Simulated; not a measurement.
# TiRh: properties at the relaxed cell

One table from this session's results is given with a row withheld; the runs are named, their logs left out.

Program: an electronic-structure code. Level of theory: DFT r2SCAN, scalar-relativistic, plane waves, PAW. These are calculated values, not measurements.

1 further run of the same task is left out (set aside as unsound or not needed).

### Starting point

The structure is tetragonal, space group P4/mmm (No. 123). The conventional cell has a = 2.949 Å, b = 2.949 Å, c = 3.384 Å, α = 90.00°, β = 90.00°, γ = 90.00°. Ti (site symmetry 4/mmm) has 8 Rh at 2.69 Å and 4 Ti at 2.95 Å in its first shell of neighbours. Rh (site symmetry 4/mmm) is surrounded by 8 Ti at 2.69 Å and 4 Rh at 2.95 Å.

Coordinates:

```cif
data_structure
_symmetry_space_group_name_H-M 'P 1'
_symmetry_Int_Tables_number 1
_cell_length_a 2.9490
_cell_length_b 2.9490
_cell_length_c 3.3842
_cell_angle_alpha 90.000
_cell_angle_beta 90.000
_cell_angle_gamma 90.000
_cell_volume 29.43
loop_
_atom_site_label
_atom_site_type_symbol
_atom_site_fract_x
_atom_site_fract_y
_atom_site_fract_z
_atom_site_occupancy
Ti1 Ti 0.50000 0.50000 0.50000 1
Rh1 Rh 0.00000 0.00000 0.00000 1
```

It is the result of an earlier relaxation at this level (volume 14.72 Å³/atom; gap on the mesh: none (metal)).

Set-up of the first run:

The input, input.yaml:

```yaml
crystal:
  lattice:
    - [2.9489728385, 0.0, 0.0]
    - [0.0, 2.9489728385, 0.0]
    - [0.0, 0.0, 3.3841868722]
  atoms:
    - { symbol: Ti, position: [0.5, 0.5, 0.5] }
    - { symbol: Rh, position: [0.0, 0.0, 0.0] }
basis:
  ecutwfc: 500
kpoints:
  mp_grid: { grid: [14, 14, 12] }
  band_path:
    path:
      - [[0.0, 0.0, 0.0], [0.0, 0.5, 0.0], [0.5, 0.5, 0.0], [0.0, 0.0, 0.0], [0.0, 0.0, 0.5], [0.0, 0.5, 0.5], [0.5, 0.5, 0.5], [0.0, 0.0, 0.5]]
      - [[0.0, 0.5, 0.0], [0.0, 0.5, 0.5]]
      - [[0.5, 0.5, 0.0], [0.5, 0.5, 0.5]]
    npoints: 14
hamiltonian:
  xc: r2scan
scf:
  occupations: { method: gaussian, width: 0.1 }
  n_extra_bands: 6
output:
  forces: true
  stress: true
  eigenvalues: true
  populations: true
  dos: { projected: true, de: 0.02, nscf_kmesh: { grid: [21, 21, 18] } }
  bader: true
  write_density: true
  write_potential: true
  elf: true
  volumetric_format: npy
```

Command:

```sh
$ dft run input.yaml --threads 1 --pin off --max-ram 2560MiB --backend cpu --events-out ev --progress --plain --runs-dir out
```

Among the steps run: Bands, states and charges; Back to the database's cell; Point at V/V0 = 0.97; The cell scaled to 1.03 of its volume; The cell scaled to 0.94 of its volume; The cell scaled to 1.06 of its volume; Volume × 0.91; The cell scaled to 1.10 of its volume; Volume × 0.88.

One table of the session follows, with a row left open; its other results are not shown here.

It belongs to the step «Energy against volume». 

```
volume (Å³/atom)  energy above the lowest point (meV/atom)  pressure (GPa)
          12.949                                     169.1           34.50
          13.391                                      89.5           23.69
          13.832                                      37.4           14.49
          14.274                                       8.8            6.66
          14.715                                       0.0            0.00
          15.157                                         ?               ?
          15.598                                      30.8          -10.51
          16.187                                      79.6          -15.84
```

Q: Estimate the row for volume (Å³/atom) = 15.157 from the others.

Worked estimate for «energy above the lowest point (meV/atom)». A straight line through the neighbours (14.715, 0.0) and (15.598, 30.8) gives 0.0 + (30.8 − 0.0) × (15.157 − 14.715) / (15.598 − 14.715) = 15.4; a parabola fitted to 4 rows on both sides gives 8.5.

**Answer.** energy above the lowest point (meV/atom): 8.2; pressure (GPa): -5.68. In «energy above the lowest point (meV/atom)» the line misses by +7.2 and the parabola by +0.3.

Wall times with 2 atoms in the input, where recorded: r2SCAN fixed-volume relaxation (7 runs), 27 to 49 s each; r2SCAN single point (2 runs), 17 to 48 s each; r2SCAN cell relaxation, 97 s. They ran on one thread of Arm Neoverse V2. Each time covers all that its run computed. The hosts were shared, so the times are rough. The program was a development build.
